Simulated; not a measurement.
## BiO under changes of volume

One of the cells (21.630 Å³/atom); the others are scaled copies at fixed shape and fractional positions:

```xyz
2
Lattice="1.9999 1.1546 3.1223 -1.9999 1.1546 3.1223 0.0000 -2.3093 3.1223" Properties=species:S:1:pos:R:3 pbc="T T T"
Bi    0.0000    0.0000    0.0681
O     0.0000    0.0000    2.5078
```

The cell comes from a database or a generator and needn't be the stable form of this composition.

```yaml
Program: an electronic-structure code
Functional: PBEsol
Potentials_or_basis: all-electron LAPW, scalar-relativistic
Cutoff: 318 eV (chosen from the basis error)
Basis_error_allowed: 0.0005 eV/atom
k_mesh: 8 × 8 × 8
Occupations: fermi-dirac, width 0.05 eV
Spin: no spin polarisation
```

```csv
volume (Å³/atom),energy over the lowest point (meV/atom),pressure (GPa),largest force (eV/Å)
20.332,3.78,2.4,0.006
20.765,0.00,0.4,0.016
21.197,1.25,-1.3,0.026
21.630,7.00,-2.9,0.035
22.063,16.77,-4.3,0.043
22.495,30.12,-5.6,0.050
22.928,?,?,?
```

What does the run at 22.928 Å³/atom give?

Energy over the lowest point 46.67 meV/atom; pressure -6.7 GPa; largest force 0.057 eV/Å.

Worked out: A Birch-Murnaghan fit of order 3 (a polynomial in V^(-2/3)) to the other rows has its minimum at 20.87 Å³/atom with B0 = V·E''(V) = 87 GPa and B' = 4.4 at fixed shape and positions, which overstates the stiffness. It gives 46.72 meV/atom at 22.928 Å³/atom, against the run's 46.67, and -dE/dV = -6.7 GPa, against -6.7.

Energies are extrapolated to zero smearing.

Caveats: an odd number of electrons without spin polarisation forces a metal; a magnetic or distorted state may lie lower.

The runs don't all hold the same shells in valence.

Time and hardware: 7 timed runs behind this (PBEsol single point; inputs of 2 atoms) took 56 to 60 s of wall time each (median 58 s), on one thread of Arm Neoverse V1. Launch command: `dft run input.yaml --threads 1 --pin off --max-ram 3072MiB --backend cpu --events-out ev --progress --plain --runs-dir out`. The hosts were shared with other jobs. The program was a development build.
